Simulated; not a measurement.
# ScAg: a single-point run

Wanted: a converged single-point run for ScAg, and a check of what comes out. The structure is shown as the input types it.

Program: an electronic-structure code. Level of theory: DFT, PBE, PAW with the program's default frozen-core files, fully relativistic files with spin-orbit coupling. These are calculated values, not measurements.

1 further run of the same task is left out (it didn't finish). Runs told in other sessions of the task aren't counted.

## 1. Starting point

Symmetry: Pm-3m, No. 221, cubic system. Conventional cell: a = 1.806 Å, b = 1.806 Å, c = 1.806 Å, α = 90.00°, β = 90.00°, γ = 90.00°. Sc (site symmetry m-3m) is surrounded by 8 Ag at 1.56 Å. Ag (site symmetry m-3m) is surrounded by 8 Sc at 1.56 Å.

As a file:

```
Sc Ag
1.0
     1.80555    0.00000    0.00000
     0.00000    1.80555    0.00000
     0.00000    0.00000    1.80555
Sc Ag
1 1
Direct
  0.50000 0.50000 0.50000
  0.00000 0.00000 0.00000
```

## 2. Input and run

input.yaml

```yaml
crystal:
  lattice:
    - [1.80555192, 0.0, 0.0]
    - [0.0, 1.80555192, 0.0]
    - [0.0, 0.0, 1.80555192]
  atoms:
    - { symbol: Sc, position: [0.5, 0.5, 0.5] }
    - { symbol: Ag, position: [0.0, 0.0, 0.0] }
kpoints:
  mp_grid: { grid: [10, 10, 10] }
  band_path:
    path:
      - [0.0, 0.0, 0.0]
      - [0.0, 0.5, 0.0]
      - [0.5, 0.5, 0.0]
      - [0.0, 0.0, 0.0]
      - [0.5, 0.5, 0.5]
      - [0.0, 0.5, 0.0]
      - [0.5, 0.5, 0.5]
      - [0.5, 0.5, 0.0]
    npoints: 5
scf:
  occupations: { method: fermi_dirac, width: 0.05 }
  max_iter: 75
hamiltonian:
  xc: pbe
  pseudopotentials: { kind: paw_fr }
output:
  forces: true
  stress: true
  eigenvalues: true
  efg: { contact_densities: true }
magnetization:
  noncollinear: true
  spin_orbit: true
```

Launch:

```bash
> dft run input.yaml --threads 1 --pin off --max-ram 2048MiB --backend cpu --events-out ev --progress --plain --runs-dir out
```

Log:

```text
Engine: dft
Pseudopotentials: kind: paw_fr
Pseudopotential: Sc, paw_fr, valence charge 11, recommended cutoff 420 eV (normal)#standard-fr
Pseudopotential: Ag, paw_fr, valence charge 19, recommended cutoff 420 eV (normal)#standard-fr
Functional definition: PBE
  parameter kappa = 0.804
  parameter beta = 0.06672455060314922
  exchange = pbe_x(kappa = kappa, mu = beta*pi^2/3)
  correlation = pbe_c(beta = beta)
non-collinear run that drives no moment, with spin-orbit: no starting moment large enough to seed its density (crystal.atoms[].spin), no starting occupations that ask for one, no magnetisation constraint and no magnetic field, so the semilocal B_xc is pinned to zero
Crystal: 2 atoms, lattice volume = 5.886 Å³
Basis set: ecut = 420 eV, 123 PW (Γ), exchange–correlation on 30×30×30 points (8 copies of the dense FFT grid, shifted against one another)
Bands: 38, of which v1, the nominal top of the filled ones, is band 30 counted from 1 (29 counted from 0)
Symmetry: 48 space group operations + 48 with time reversal
Magnetic group: BNS 221.93 (UNI 1595), of the structure as read, at distance tolerance 1.8e-5 Å
k-points: 56 of 1000
Projection manifold: j_resolved (fully-relativistic pseudo-atomic orbitals)
Non-local potential: Sc, projectors of the file, l = 0: 3, l = 1: 4, l = 2: 6, l = 3: 2
Non-local potential: Ag, projectors of the file, l = 0: 3, l = 1: 4, l = 2: 4, l = 3: 2
PAW form: soft (Blöchl's): semilocal exchange-correlation on the pseudo side does not see the compensation charge
PAW one-centre angular grid: Sc, 590 points (default); XC on 183 of its mesh's 2593 points in the sphere
PAW one-centre angular grid: Ag, 590 points (default); XC on 96 Gauss nodes
Initial density: superposition of atomic densities (chi_scale 0.1, normalization cell, long waves kept (reshape's long-wave potential 0.00 eV rms))
Initial wavefunctions: pseudopotential atomic-orbital guess
Functional: x = pbe(κ = 0.804, μ = 0.2195149727645171), c = pbe(β = 0.06672455060314922)
SCF iter   1: F=—  HF=-9560.071452 eV  |F-HF|=—  |Δ(HF+E_count)|=         —  Δρ=8.89e-1  dr2=2.70e1  dr2_m=0.00e0 (ungated)  ethr=3.10e-3  |M|=0.00e0 ∫|m|=0.00e0 μB  |m|>n=0.0e0 m-floor=0.0e0 τ_xc=0.0e0  β_m=0.30  ⟨swp⟩=6.4  Hψ=6597  notcnv=0  defer=10
preconditioner: auto → none  [metal: Δε(μ)=0.079 eV  Ē_g=44.223 eV  σ=0.050 eV  W_gap=0.37  n_scr=6 (ndim 8)  ℏωp=81.0 eV  f_vac=0.000  D(μ)=1.26/eV (n_scr^D=26)  sad-step TF]
SCF iter   2: F=—  HF=-9559.412142 eV  |F-HF|=—  |Δ(HF+E_count)|=   6.59e-1  Δρ=5.86e-1  dr2=1.14e1  dr2_m=0.00e0 (ungated)  ethr=3.10e-3  |M|=0.00e0 ∫|m|=0.00e0 μB  |m|>n=0.0e0 m-floor=0.0e0 τ_xc=0.0e0  β_m=0.56  ⟨swp⟩=3.2  Hψ=2393  notcnv=0  defer=98
SCF iter   3: F=—  HF=-9560.632222 eV  |F-HF|=—  |Δ(HF+E_count)|=    1.22e0  Δρ=9.45e-2  dr2=3.26e-1  dr2_m=0.00e0 (ungated)  ethr=3.10e-3  |M|=0.00e0 ∫|m|=0.00e0 μB  |m|>n=0.0e0 m-floor=0.0e0 τ_xc=0.0e0  β_m=0.68  ⟨swp⟩=4.0  Hψ=2698  notcnv=0  defer=100
SCF iter   4: F=—  HF=-9560.601379 eV  |F-HF|=—  |Δ(HF+E_count)|=   3.08e-2  Δρ=5.74e-2  dr2=1.33e-1  dr2_m=0.00e0 (ungated)  ethr=1.09e-3  |M|=0.00e0 ∫|m|=0.00e0 μB  |m|>n=0.0e0 m-floor=0.0e0 τ_xc=0.0e0  β_m=0.58  ⟨swp⟩=2.7  Hψ=2002  notcnv=0  defer=106
SCF iter   5: F=—  HF=-9560.572127 eV  |F-HF|=—  |Δ(HF+E_count)|=   2.93e-2  Δρ=1.64e-2  dr2=1.11e-2  dr2_m=0.00e0 (ungated)  ethr=4.45e-4  |M|=0.00e0 ∫|m|=0.00e0 μB  |m|>n=0.0e0 m-floor=0.0e0 τ_xc=0.0e0  β_m=0.79  ⟨swp⟩=2.7  Hψ=1678  notcnv=0  defer=106
SCF iter   6: F=—  HF=-9560.571688 eV  |F-HF|=—  |Δ(HF+E_count)|=   4.39e-4  Δρ=1.26e-3  dr2=5.07e-5  dr2_m=0.00e0 (ungated)  ethr=3.71e-5  |M|=0.00e0 ∫|m|=0.00e0 μB  |m|>n=0.0e0 m-floor=0.0e0 τ_xc=0.0e0  β_m=0.84  ⟨swp⟩=2.1  Hψ=1737  notcnv=0  defer=106
SCF iter   7: F=—  HF=-9560.571694 eV  |F-HF|=—  |Δ(HF+E_count)|=   6.58e-6  Δρ=1.22e-4  dr2=5.60e-7  dr2_m=0.00e0 (ungated)  ethr=1.69e-7  |M|=0.00e0 ∫|m|=0.00e0 μB  |m|>n=0.0e0 m-floor=0.0e0 τ_xc=0.0e0  β_m=0.90  ⟨swp⟩=2.3  Hψ=1678  notcnv=0  defer=106
SCF iter   8: F=-9560.571694 eV  HF=-9560.571694 eV  |F-HF|=6.18e-11  |Δ(HF+E_count)|=   2.19e-7  Δρ=5.46e-6  dr2=5.23e-10  dr2_m=0.00e0 (ungated)  ethr=3.33e-10  |M|=0.00e0 ∫|m|=0.00e0 μB  |m|>n=0.0e0 m-floor=0.0e0 τ_xc=0.0e0  ⟨swp⟩=11.5  Hψ=5245  notcnv=0
SCF 1 converged in 8 iterations: F = -9560.571694 eV  dr2 = 5.23e-10
NSCF: frozen V_eff on 36 k-points
SCF converged after 8 iterations
Magnetization: |M| = 0.0000 μB,  M = (+0.0000, +0.0000, +0.0000) μB
Absolute magnetization: 0.0000 μB (∫|m|)
  site 0: m = (+0.0000, +0.0000, +0.0000) μB, |m| = 0.0000 μB  (R = 0.65 Å)
  site 1: m = (+0.0000, +0.0000, +0.0000) μB, |m| = 0.0000 μB  (R = 0.65 Å)
Free energy (F): -9560.571694 eV
Harris-Foulkes:  -9560.571694 eV  (|F-HF|=6.18e-11)
Internal energy: -9560.564055 eV  (E = F + TS)
E sigma→0 (E₀):  -9560.567875 eV
Entropy (-TS):   -0.007639 eV (-3.819 meV/atom)
Fermi energy:    98.772971 eV
--- Per-component energies (eV) ---
  E_band       = 1715.943784
  E_kinetic    = 1033.908610
  E_local      = 817.047142  (includes V_loc(G=0)·N_el)
  E_nonlocal   = 386.821950
  E_hartree    = 300.776231
  E_xc         = -316.333940
  E_vxc        = -402.260117  (∫ρ·V_xc dr)
  E_paw        = -4992.748889  (= ΣΔE_a)
  E_vpaw       = -721.127326  (= ΣTr[D̂ρ^β])
  E_aug_tail   = 0.000451  (compensation charges beyond the density's cutoff)
  E_ewald      = -6790.035609
  E_smearing   = -0.007639  (= −TS)
  E_closure    = -0.000000  (closes the sum)
  Σ components = -9560.571694   (vs F -9560.571694, Δ=0.00e0)
--- Forces (eV/Å), atoms counted from 1 ---
  atom   1  Sc     0.00000000     0.00000000     0.00000000
  atom   2  Ag    -0.00000000    -0.00000000     0.00000000
  max |Σ_I F_I| component: 4.73e-30 eV/Å
--- Stress (GPa, compression-positive) ---
     8945.371100      -0.000000      -0.000000
       -0.000000    8945.371100       0.000000
        0.000000       0.000000    8945.371100
  P = ⅓ Tr σ = 8945.3711 GPa (89453.711 kbar)
--- PAW observables at the nuclei: V_zz in 10²¹ V/m², potentials from the cell's mean, atoms counted from 1 ---
  atom   1  Sc V_zz =    -0.000000   η = 0.0000   by run symmetry: forbidden
            electrostatic potential = -2470.390143 V   contact ρ = none
  atom   2  Ag V_zz =    -0.000000   η = 0.0000   by run symmetry: forbidden
            electrostatic potential = -7571.271215 V   contact ρ = none
--- Band table (eV; the first three rows and the last of 56) ---
  k-point 0: bands = ["-14.0106", "-14.0106", "22.8542", "22.8542", "27.5879", "27.5879", "27.5879", "27.5879", "37.8586", "37.8586", "58.4249", "58.4249", "58.4249", "58.4249", "68.3949", "68.3949", "69.7984", "69.7984", "69.7984", "69.7984", "79.9304", "79.9304", "79.9304", "79.9304", "80.2988", "80.2988", "94.8397", "94.8397", "94.8397", "94.8397", "110.3674", "110.3674", "110.3674", "110.3674", "110.4197", "110.4197", "110.6088", "110.6088"]
  k-point 1: bands = ["-13.8653", "-13.8653", "22.3677", "22.3677", "26.5814", "26.5814", "27.7260", "27.7260", "38.9435", "38.9435", "58.7924", "58.7924", "59.2836", "59.2836", "67.3725", "67.3725", "68.3591", "68.3591", "69.1941", "69.1941", "80.2717", "80.2717", "80.9500", "80.9500", "81.3159", "81.3159", "92.2065", "92.2065", "95.6947", "95.6947", "108.1559", "108.1559", "108.3546", "108.3546", "108.9967", "108.9967", "111.3378", "111.3378"]
  k-point 2: bands = ["-13.4901", "-13.4901", "20.3241", "20.3241", "25.6389", "25.6389", "28.1032", "28.1032", "41.1179", "41.1179", "59.7292", "59.7292", "59.8523", "59.8523", "64.7775", "64.7775", "65.3743", "65.3743", "70.2996", "70.2996", "80.9433", "80.9433", "83.1139", "83.1139", "83.5749", "83.5749", "87.2520", "87.2520", "97.4017", "97.4017", "104.3757", "104.3757", "104.7094", "104.7094", "105.7387", "105.7387", "114.0790", "114.0790"]
  k-point 55: bands = ["-8.1590", "-8.1590", "17.5178", "17.5178", "21.6548", "21.6548", "21.6548", "21.6548", "45.6856", "45.6856", "46.1196", "46.1196", "46.2772", "46.2772", "46.2772", "46.2772", "90.7977", "90.7977", "90.7977", "90.7977", "92.0081", "92.0081", "94.4612", "94.4612", "94.4612", "94.4612", "95.5661", "95.5661", "95.5661", "95.5661", "95.6066", "95.6066", "110.5772", "110.5772", "110.5772", "110.5772", "121.6766", "121.6766"]
```

Run time: 12 s. Hardware: 1 thread of Arm Neoverse V1, shared host; peak memory 0.51 GiB.

## 3. A second look at the input

The program finished normally. It gives a pressure of 8945 GPa, which is large; a structure far from rest gives such values too, whatever the setting.

The structure is shrunk by the factor 0.529 between bohr and ångström. The shortest distance in the input is 1.56 Å, between atoms 1 (Sc) and 2 (Ag).

Fix: remove the wrong conversion.

## 4. A check with that setting changed

Besides the cure, the input differs in scf.max_iter.

input.yaml, as its differences from that of step 2:

```diff
@@ -2,5 +2,5 @@
   lattice:
-    - [1.80555192, 0.0, 0.0]
-    - [0.0, 1.80555192, 0.0]
-    - [0.0, 0.0, 1.80555192]
+    - [3.412, 0.0, 0.0]
+    - [0.0, 3.412, 0.0]
+    - [0.0, 0.0, 3.412]
   atoms:
@@ -23,3 +23,2 @@
   occupations: { method: fermi_dirac, width: 0.05 }
-  max_iter: 75
 hamiltonian:
```

Launch:

```bash
> dft run input.yaml --threads 1 --pin off --max-ram 2048MiB --backend cpu --events-out ev --progress --plain --runs-dir out
```

From the output:

```text
[...]
Basis set: ecut = 420 eV, 751 PW (Γ), exchange–correlation on 48×48×48 points (8 copies of the dense FFT grid, shifted against one another)
[...]
Magnetic group: BNS 221.93 (UNI 1595), of the structure as read, at distance tolerance 3.4e-5 Å
k-points: 56 of 1000
[...]
SCF iter   1: F=—  HF=-9732.211567 eV  |F-HF|=—  |Δ(HF+E_count)|=         —  Δρ=1.89e-1  dr2=2.13e1  dr2_m=0.00e0 (ungated)  ethr=3.10e-3  |M|=0.00e0 ∫|m|=0.00e0 μB  |m|>n=0.0e0 m-floor=0.0e0 τ_xc=0.0e0  β_m=0.30  ⟨swp⟩=7.4  Hψ=4951  notcnv=0
preconditioner: auto → none  [metal: Δε(μ)=0.022 eV  Ē_g=3.772 eV  σ=0.050 eV  W_gap=0.11  n_scr=6 (ndim 8)  ℏωp=22.0 eV  f_vac=0.000  D(μ)=2.43/eV (n_scr^D=26)  sad-step TF]
SCF iter   2: F=—  HF=-9729.531498 eV  |F-HF|=—  |Δ(HF+E_count)|=    2.68e0  Δρ=4.14e-2  dr2=9.44e-1  dr2_m=0.00e0 (ungated)  ethr=3.10e-3  |M|=0.00e0 ∫|m|=0.00e0 μB  |m|>n=0.0e0 m-floor=0.0e0 τ_xc=0.0e0  β_m=0.33  ⟨swp⟩=2.5  Hψ=2431  notcnv=0  defer=16
[...]
SCF iter   9: F=—  HF=-9729.348916 eV  |F-HF|=—  |Δ(HF+E_count)|=   6.59e-6  Δρ=9.22e-6  dr2=6.94e-8  dr2_m=0.00e0 (ungated)  ethr=3.33e-10  |M|=0.00e0 ∫|m|=0.00e0 μB  |m|>n=0.0e0 m-floor=0.0e0 τ_xc=0.0e0  β_m=0.96  ⟨swp⟩=5.2  Hψ=4599  notcnv=0
SCF iter  10: F=-9729.348916 eV  HF=-9729.348916 eV  |F-HF|=1.46e-11  |Δ(HF+E_count)|=   1.58e-8  Δρ=2.14e-7  dr2=1.86e-11  dr2_m=0.00e0 (ungated)  ethr=2.31e-10  |M|=0.00e0 ∫|m|=0.00e0 μB  |m|>n=0.0e0 m-floor=0.0e0 τ_xc=0.0e0  ⟨swp⟩=1.5  Hψ=2790  notcnv=0
[...]
SCF converged after 10 iterations
Magnetization: |M| = 0.0000 μB,  M = (+0.0000, +0.0000, +0.0000) μB
[...]
Free energy (F): -9729.348916 eV
[...]
E sigma→0 (E₀):  -9729.341691 eV
[...]
Fermi energy:    13.701258 eV
[...]
  P = ⅓ Tr σ = 1.9404 GPa (19.404 kbar)
[...]
```

Wall time 31 s (1 thread of Arm Neoverse V1, shared host); peak memory 0.62 GiB.

```csv
run,ending,energy change,pressure (GPa),gap (eV),force (eV/Å),cycles,time
first try,converged,+84.39 eV/atom,8945.4,0.00,0.00,8,12 s
second try,converged,0,1.9,0.00,0.00,10,31 s
```

## 5. Summary of results

| quantity | value |
| --- | --- |
| first try | converged, 8 SCF cycles |
| fault in the input | ångström read as bohr |
| second try | converged, 10 SCF cycles |
| energy (zero set by the potentials) | -9729.3489 eV |
| pressure | 1.94 GPa |
| gap on the mesh | none (metal on this mesh) |
| largest force | 0.000 eV/Å |

**Reading.** Both runs converge, but the first lies +84.39 eV/atom from the second; in the second, the pressure goes from 8945.4 to 1.9 GPa. Only the second answers the question as it was meant.
